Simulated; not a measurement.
LaMgAu, a database entry at a rescaled volume

```
La Mg Au
1.0
     7.74097    0.00000    0.00000
    -3.87048    6.70388    0.00000
     0.00000    0.00000    4.22380
La Mg Au
3 3 3
Direct
  0.58449 0.00000 0.00000
  0.41551 0.41551 0.00000
  0.00000 0.58449 0.00000
  0.23900 0.00000 0.50000
  0.76100 0.76100 0.50000
  0.00000 0.23900 0.50000
  0.33330 0.66670 0.50000
  0.66670 0.33330 0.50000
  0.00000 0.00000 0.00000
```

The numbers come from plane-wave PAW DFT: PBE, no spin polarisation, 420 eV, 5×5×8 Γ-centred k points, fermi-dirac occupations (width 0.1 eV). Nothing was relaxed.

(1) Are the atoms at rest?

(2) Is it stable against the elements?

(3) What do density and ELF say about some of the short contacts?

(4) Metal or insulator?

(5) Give the Bader charges.

Origin: a database entry at a rescaled volume. Caveats: f levels without a U or exact exchange are poorly placed.

Results:

(1) Nearly at rest: the largest force is 0.017 eV/Å.

(2) -0.66 eV an atom against the elements' usual phases (free molecules for gases, crystals otherwise, with no correction for O₂ or N₂), so it is bound against them; other compounds may still compete. Relaxing would lower it.

(3) Mg–Au at 2.81 Å: least valence density 0.17 e/Å³ and ELF 0.13 there. La–Au at 3.14 Å: least valence density 0.21 e/Å³ and ELF 0.19 there. Mg–Mg at 3.20 Å: least valence density 0.10 e/Å³ and ELF 0.37 there. These are pseudo-fields; inside the PAW spheres they differ from the all-electron ones.

(4) It is a metal, with about 7.7 states/eV a cell as the mean within 0.25 eV of the Fermi level.

(5) Bader charges in e: La +1.23, Mg +1.22, Au -2.93 to -2.20. In the mean La gives up most and Au takes most.

Run time: the run behind this (9 atoms in its input) needed 71 s (wall time) on one thread (processor not recorded). The program was a development build.
